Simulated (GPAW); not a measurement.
# LiCl (Fm-3m) in GPAW: notebook, part 2 of 2

GPAW 26.7.0. The steps go on from the part before.

### 4 Relaxation of cell and atoms, PBEsol, target pressure 5 GPa, at which the enthalpy is minimised

Input file run.py:

```python
from ase import Atoms
from ase.filters import FrechetCellFilter
from ase.io import write
from ase.optimize import BFGS
from ase.units import GPa
from gpaw import GPAW, PW, setup_paths

setup_paths.insert(0, '.')

atoms = Atoms(['Cl', 'Li'],
              cell=[[0.0, 2.56477, 2.56477],
                    [2.56477, 0.0, 2.56477],
                    [2.56477, 2.56477, 0.0]],
              scaled_positions=[[0.5, 0.5, 0.5],
                                [0.0, 0.0, 0.0]],
              pbc=True)

calc = GPAW(mode=PW(800),
            xc='PBEsol',
            kpts={'size': (9, 9, 9), 'gamma': True},
            occupations={'name': 'fermi-dirac', 'width': 0.05},
            nbands=11,
            convergence={'density': 1e-05, 'forces': 0.0001},
            maxiter=150,
            txt='gpaw.txt')
atoms.calc = calc
opt = BFGS(FrechetCellFilter(atoms, scalar_pressure=5 * GPa), trajectory='relax.traj', logfile='-')
done = opt.run(fmax=0.02, steps=60)
calc.write('gs.gpw')
write('result.traj', atoms)
print('Converged:', done)
print('Cell:', atoms.cell.cellpar().round(4))
print('Volume:', round(atoms.get_volume(), 4))
print(atoms.get_scaled_positions().round(5))
```

On the command line:

```bash
$ gpaw-setup -f PBEsol Cl Li
$ OMP_NUM_THREADS=1 python run.py
```

It took 49 s on 1 thread of Arm Neoverse V1, shared host; peak memory 0.2 GiB.

The run converged. Its results:

```yaml
Free_energy: -7.5710 eV
Relaxed_volume: 14.59 Å³/atom
Relaxed_cell: a = 3.456 Å, b = 3.456 Å, c = 3.456 Å, α = 60.00°, β = 60.00°, γ = 60.00°
Space_group_after_relaxing_to_0.05_Å: Fm-3m (No. 225)
Energy_change_on_relaxing_the_enthalpy_is_what_falls: +21.2 meV/atom
Ionic_steps: 4
Pressure_after_relaxing: 4.8 GPa
Band_gap_on_the_k_mesh: 6.72 eV, indirect (least direct gap 7.04 eV)
```

The path:
```csv
step,energy change (eV),largest force (eV/Å),pressure (GPa),volume (Å³)
1,0.0000,0.0000,-1.17,33.74
2,-0.0027,0.0000,-0.74,33.28
3,0.0661,0.0000,6.21,28.50
4,0.0424,0.0000,4.85,29.19
```

Final structure:
```cif
data_structure
_symmetry_space_group_name_H-M 'P 1'
_symmetry_Int_Tables_number 1
_cell_length_a 3.4560
_cell_length_b 3.4560
_cell_length_c 3.4560
_cell_angle_alpha 60.000
_cell_angle_beta 60.000
_cell_angle_gamma 60.000
_cell_volume 29.19
loop_
_atom_site_label
_atom_site_type_symbol
_atom_site_fract_x
_atom_site_fract_y
_atom_site_fract_z
_atom_site_occupancy
Cl1 Cl 0.50000 0.50000 0.50000 1
Li1 Li 0.00000 0.00000 0.00000 1
```

Levels at points of the mesh, in eV from the valence-band top:
| k point | band 2 | band 3 | band 4 | band 5 | band 6 | band 7 |
| --- | --- | --- | --- | --- | --- | --- |
| (0.00, 0.00, 0.00) | 0.00 | 0.00 | 0.00 | 7.04 | 11.71 | 11.71 |

Caveat: the real-space grid changes only in steps as the cell moves; an odd mesh through Γ misses points on the zone boundary, where band edges often lie.

### 5 Relaxation of cell and atoms, PBEsol, target pressure 10 GPa, at which the enthalpy is minimised

Changes to run.py since step 4:

```diff
@@ -26,3 +26,3 @@
 atoms.calc = calc
-opt = BFGS(FrechetCellFilter(atoms, scalar_pressure=5 * GPa), trajectory='relax.traj', logfile='-')
+opt = BFGS(FrechetCellFilter(atoms, scalar_pressure=10 * GPa), trajectory='relax.traj', logfile='-')
 done = opt.run(fmax=0.02, steps=60)
```

On the command line:

```bash
$ gpaw-setup -f PBEsol Cl Li
$ OMP_NUM_THREADS=1 python run.py
```

Wall time 59 s (1 thread of Arm Neoverse V1, shared host); peak memory 0.21 GiB.

The run converged. Its results:

```yaml
Free_energy: -7.4693 eV
Relaxed_volume: 13.48 Å³/atom
Relaxed_cell: a = 3.365 Å, b = 3.365 Å, c = 3.365 Å, α = 60.00°, β = 60.00°, γ = 60.00°
Space_group_after_relaxing_to_0.05_Å: Fm-3m (No. 225)
Energy_change_on_relaxing_the_enthalpy_is_what_falls: +72.0 meV/atom
Ionic_steps: 5
Pressure_after_relaxing: 10.0 GPa
Band_gap_on_the_k_mesh: 6.78 eV, indirect (least direct gap 7.15 eV)
```

The path:
```csv
step,energy change (eV),largest force (eV/Å),pressure (GPa),volume (Å³)
1,0.0000,0.0000,-1.17,33.74
2,-0.0040,0.0000,-0.37,32.90
3,0.2241,0.0000,13.35,25.85
4,0.1324,0.0000,9.46,27.14
5,0.1440,0.0000,9.98,26.95
```

Final structure:
```xyz
2
Lattice="0.0000 2.3797 2.3797 2.3797 0.0000 2.3797 2.3797 2.3797 0.0000" Properties=species:S:1:pos:R:3 pbc="T T T"
Cl    2.3797    2.3797    2.3797
Li    0.0000    0.0000    0.0000
```

Levels at points of the mesh, in eV from the valence-band top:
```csv
k point,band 1,band 2,band 3,band 4,band 5,band 6,band 7
"(0.00, 0.00, 0.00)",-14.37,0.00,0.00,0.00,7.63,11.70,11.70
```

Caveat: the real-space grid changes only in steps as the cell moves; the volume moved by over 15 % at a fixed basis, so the end points are rough; an odd mesh through Γ misses points on the zone boundary, where band edges often lie.

### 6 Relaxation of cell and atoms, PBEsol, target pressure 20 GPa, at which the enthalpy is minimised

Changes to run.py since step 5:

```diff
@@ -26,3 +26,3 @@
 atoms.calc = calc
-opt = BFGS(FrechetCellFilter(atoms, scalar_pressure=10 * GPa), trajectory='relax.traj', logfile='-')
+opt = BFGS(FrechetCellFilter(atoms, scalar_pressure=20 * GPa), trajectory='relax.traj', logfile='-')
 done = opt.run(fmax=0.02, steps=60)
```

Potentials or basis: PAW data sets generated in the run's folder for this functional, pw.

On the command line:

```bash
$ gpaw-setup -f PBEsol Cl Li
$ OMP_NUM_THREADS=1 python run.py
```

Run time: 57 s. Hardware: 1 thread of Arm Neoverse V1, shared host; peak memory 0.2 GiB.

The run converged. Its results:

```yaml
Free_energy: -7.2149 eV
Relaxed_volume: 12.08 Å³/atom
Relaxed_cell: a = 3.245 Å, b = 3.245 Å, c = 3.245 Å, α = 60.00°, β = 60.00°, γ = 60.00°
Space_group_after_relaxing_to_0.05_Å: Fm-3m (No. 225)
Energy_change_on_relaxing_the_enthalpy_is_what_falls: +199.3 meV/atom
Ionic_steps: 5
Pressure_after_relaxing: 20.0 GPa
Band_gap_on_the_k_mesh: 6.84 eV, indirect (least direct gap 7.29 eV)
```

Step by step:
| step | energy change (eV) | largest force (eV/Å) | pressure (GPa) | volume (Å³) |
| --- | --- | --- | --- | --- |
| 1 | 0.0000 | 0.0000 | -1.17 | 33.74 |
| 2 | -0.0037 | 0.0000 | 0.42 | 32.17 |
| 3 | 0.4413 | 0.0000 | 21.55 | 23.83 |
| 4 | 0.3898 | 0.0000 | 19.68 | 24.23 |
| 5 | 0.3985 | 0.0000 | 20.00 | 24.16 |

Final structure:
```
CELL_PARAMETERS angstrom
0.00000 2.29452 2.29452
2.29452 0.00000 2.29452
2.29452 2.29452 0.00000
ATOMIC_POSITIONS crystal
Cl 0.50000 0.50000 0.50000
Li 0.00000 0.00000 0.00000
```

Levels at points of the mesh, in eV from the valence-band top:
```csv
k point,band 2,band 3,band 4,band 5,band 6,band 7
"(0.00, 0.00, 0.00)",0.00,0.00,0.00,8.58,11.66,11.66
```

Caveat: the real-space grid changes only in steps as the cell moves; the volume moved by over 15 % at a fixed basis, so the end points are rough; an odd mesh through Γ misses points on the zone boundary, where band edges often lie.

### 7 Relaxation of cell and atoms, PBEsol, target pressure 30 GPa, at which the enthalpy is minimised

Changes to run.py since step 6:

```diff
@@ -26,3 +26,3 @@
 atoms.calc = calc
-opt = BFGS(FrechetCellFilter(atoms, scalar_pressure=20 * GPa), trajectory='relax.traj', logfile='-')
+opt = BFGS(FrechetCellFilter(atoms, scalar_pressure=30 * GPa), trajectory='relax.traj', logfile='-')
 done = opt.run(fmax=0.02, steps=60)
```

Potentials or basis: PAW data sets generated in the run's folder for this functional, pw.

On the command line:

```bash
$ gpaw-setup -f PBEsol Cl Li
$ OMP_NUM_THREADS=1 python run.py
```

gpaw.txt:

```text
__  _  _
 | _ |_)|_||  |
 |__||  | ||/\| - 26.7.0

Input parameters:
  mode=PW(ecut=800.0),
  convergence={'density': 1e-05, 'forces': 0.0001},
  kpts=MonkhorstPack(size=(9, 9, 9), gamma=True),
  maxiter=150,
  nbands=11,
  occupations=Occupations(name='fermi-dirac', width=0.05),
  xc=XC(name='PBEsol')

Diagonalizing LCAO Hamiltonian
Converting LCAO to pw mode

               Cl

       Li

Atoms  # Å, Bohr magnetons
|   | symbol |        x |        y |        z |    initial magnetic moments |
|---|--------|----------|----------|----------|-----------------------------|
| 0 |     Cl | 2.564770 | 2.564770 | 2.564770 | ( 0.0000,  0.0000,  0.0000) |
| 1 |     Li | 0.000000 | 0.000000 | 0.000000 | ( 0.0000,  0.0000,  0.0000) |

Unit cell  # Å
| periodic |        x |        y |        z |  lengths |    angles |
[... 810 lines left out ...]
|      yes | 2.227936 | 0.000000 |  2.227936 | 3.150778 | 60.000000 |
|      yes | 2.227936 | 2.227936 | -0.000000 | 3.150778 | 60.000000 |
[... 239 lines left out ...]
Stress tensor  # eV/Ang^3
|         x |         y |         z |
|-----------|-----------|-----------|
| -0.195982 | -0.000000 | -0.000000 |
| -0.000000 | -0.195982 |  0.000000 |
| -0.000000 |  0.000000 | -0.195982 |

Forces  # eV/Ang
|        x |       y |       z |
|----------|---------|---------|
|  0.00000 | 0.00000 | 0.00000 |  # Cl   0
| -0.00000 | 0.00000 | 0.00000 |  # Li   1

Interpolating wave functions to new cell

              Cl

       Li

Atoms  # Å, Bohr magnetons
|   | symbol |         x |         y |         z |    initial magnetic moments |
|---|--------|-----------|-----------|-----------|-----------------------------|
| 0 |     Cl |  2.235225 |  2.235225 |  2.235225 | ( 0.0000,  0.0000,  0.0000) |
| 1 |     Li | -0.000000 | -0.000000 | -0.000000 | ( 0.0000,  0.0000,  0.0000) |

Unit cell  # Å
| periodic |        x |        y |         z |  lengths |    angles |
|----------|----------|----------|-----------|----------|-----------|
|      yes | 0.000000 | 2.235225 |  2.235225 | 3.161086 | 60.000000 |
|      yes | 2.235225 | 0.000000 |  2.235225 | 3.161086 | 60.000000 |
|      yes | 2.235225 | 2.235225 | -0.000000 | 3.161086 | 60.000000 |
[... 238 lines left out ...]
Stress tensor  # eV/Ang^3
|         x |         y |         z |
|-----------|-----------|-----------|
| -0.187000 |  0.000000 |  0.000000 |
|  0.000000 | -0.187000 |  0.000000 |
|  0.000000 |  0.000000 | -0.187000 |

Forces  # eV/Ang
|       x |        y |        z |
|---------|----------|----------|
| 0.00000 |  0.00000 | -0.00000 |  # Cl   0
| 0.00000 | -0.00000 | -0.00000 |  # Li   1

# Writing to gs.gpw (mode='')
```

Run time: 56 s. Hardware: 1 thread of Arm Neoverse V1, shared host; peak memory 0.19 GiB.

Results:

```
Free energy                                            : -6.9332 eV
Relaxed volume                                         : 11.17 Å³/atom
Relaxed cell                                           : a = 3.161 Å, b = 3.161 Å, c = 3.161 Å, α = 60.00°, β = 60.00°, γ = 60.00°
Space group after relaxing (to 0.05 Å)                 : Fm-3m (No. 225)
Energy change on relaxing (the enthalpy is what falls) : +340.1 meV/atom
Ionic steps                                            : 5
Pressure after relaxing                                : 30.0 GPa
Band gap on the k mesh                                 : 6.88 eV, indirect (least direct gap 7.38 eV)
```

The path:
```tsv
step	energy change (eV)	largest force (eV/Å)	pressure (GPa)	volume (Å³)
1	0.0000	0.0000	-1.17	33.74
2	0.0002	0.0000	1.30	31.45
3	0.5173	0.0000	24.27	23.30
4	0.7219	0.0000	31.40	22.12
5	0.6801	0.0000	29.96	22.34
```

Final structure:
```
Cl Li
1.0
     0.00000    2.23523    2.23523
     2.23523    0.00000    2.23523
     2.23523    2.23523    0.00000
Cl Li
1 1
Direct
  0.50000 0.50000 0.50000
  0.00000 0.00000 0.00000
```

Caveat: the real-space grid changes only in steps as the cell moves; the volume moved by over 15 % at a fixed basis, so the end points are rough; an odd mesh through Γ misses points on the zone boundary, where band edges often lie.

### 8 Overview

```csv
cell,target pressure,gap on the mesh (eV),pressure (GPa)
relaxed,-,6.34,0.1
relaxed to 2 GPa,2 GPa,6.64,2.0
relaxed to 5 GPa,5 GPa,6.72,4.8
relaxed to 10 GPa,10 GPa,6.78,10.0
relaxed to 20 GPa,20 GPa,6.84,20.0
relaxed to 30 GPa,30 GPa,6.88,30.0
```

Alike in all rows: task relaxation of cell and atoms; level PBEsol; potentials or basis PAW data sets generated in the run's folder for this functional, pw; no spin polarisation; k mesh 9 × 9 × 9; cutoff (eV) 800; smearing fermi-dirac 0.05 eV.

Caveats: the real-space grid changes only in steps as the cell moves; an odd mesh through Γ misses points on the zone boundary, where band edges often lie; the volume moved by over 15 % at a fixed basis, so the end points are rough (some runs).

Total energies depend on the potentials used, so only differences within one code and one set of settings carry meaning.
